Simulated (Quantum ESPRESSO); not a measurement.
Here is a Quantum ESPRESSO 7.5 calculation.

run.py

```python
import numpy as np
from ase.calculators.espresso import Espresso, EspressoProfile
from ase.io import read

atoms = read('MgSe.cif')

input_data = {
    'control': {'calculation': 'scf', 'prefix': 'pwscf', 'outdir': './tmp', 'tprnfor': True, 'tstress': True, 'disk_io': 'low'},
    'system': {'ecutwfc': 86.0, 'nbnd': 20, 'input_dft': 'pbesol', 'occupations': 'smearing', 'smearing': 'fd', 'degauss': 0.00367493, 'vdw_corr': 'grimme-d3', 'dftd3_version': 3},
    'electrons': {'conv_thr': 4e-10, 'electron_maxstep': 120, 'mixing_beta': 0.5},
}
pseudopotentials = {'Se': 'Se.upf', 'Mg': 'Mg.upf'}
profile = EspressoProfile(command='mpirun -n 2 pw.x -nk 2', pseudo_dir='pseudo')
dft = Espresso(profile=profile, input_data=input_data, pseudopotentials=pseudopotentials, kpts=(8, 8, 8), koffset=(0, 0, 0))
atoms.calc = dft

from ase.optimize import BFGS
from ase.filters import FrechetCellFilter
done = BFGS(FrechetCellFilter(atoms), trajectory='opt.traj').run(fmax=0.02, steps=30)
print('converged', done)
print('cell (A)', np.round(atoms.cell.cellpar(), 5))
print(f'energy {atoms.get_potential_energy():.8f} eV')
print('forces (eV/A)')
print(np.round(atoms.get_forces(), 6))
print('stress (eV/A^3, Voigt)')
print(np.round(atoms.get_stress(), 8))
print(f'Fermi level {dft.get_fermi_level():.4f} eV')
```

Contents of MgSe.cif:

```cif
data_MgSe
_cell_length_a 4.19869781
_cell_length_b 4.19869781
_cell_length_c 4.19869781
_cell_angle_alpha 60.00000000
_cell_angle_beta 60.00000000
_cell_angle_gamma 60.00000000
_space_group_name_H-M_alt 'P1'
_space_group_name_Hall 'P 1'
_space_group_IT_number 1
loop_
_space_group_symop_operation_xyz
'x,y,z'
loop_
_atom_site_label
_atom_site_type_symbol
_atom_site_symmetry_multiplicity
_atom_site_Wyckoff_symbol
_atom_site_fract_x
_atom_site_fract_y
_atom_site_fract_z
_atom_site_occupancy
Se1 Se 1 a 0.7500000000 0.7500000000 0.7500000000 1
Mg1 Mg 1 a 0.0000000000 0.0000000000 0.0000000000 1
```

Potentials or basis: PseudoDojo 0.4.1 SR PBE standard.

Command:

```bash
$ OMP_NUM_THREADS=1 python run.py
```

Problem. Estimate the space group after relaxing (to 0.05 Å).

Solution. F-43m (No. 216).

Problem. Estimate the band gap on the k mesh.

Solution. 2.64 eV, direct.

Problem. Estimate the relaxed cell.

Solution. a = 4.159 Å, b = 4.159 Å, c = 4.159 Å, α = 60.00°, β = 60.00°, γ = 60.00°.

Problem. What does it give for the relaxed volume?

Solution. 25.44 Å³/atom.

The path:
| step | energy change (eV) | largest force (eV/Å) | pressure (GPa) | volume (Å³) |
| --- | --- | --- | --- | --- |
| 1 | 0.0000 | 0.0000 | -1.34 | 52.34 |
| 2 | -0.0019 | 0.0000 | -1.12 | 52.09 |
| 3 | -0.0059 | 0.0000 | 0.04 | 50.89 |

Caveat: the potentials were made for another functional, which shifts forces and pressure.

The PBEsol+D3 cell relaxation behind this (2 atoms in its input) took 4.9 min (wall time) on 2 MPI ranks of AMD EPYC (Zen 3). The host was shared with other jobs, which can slow a run.
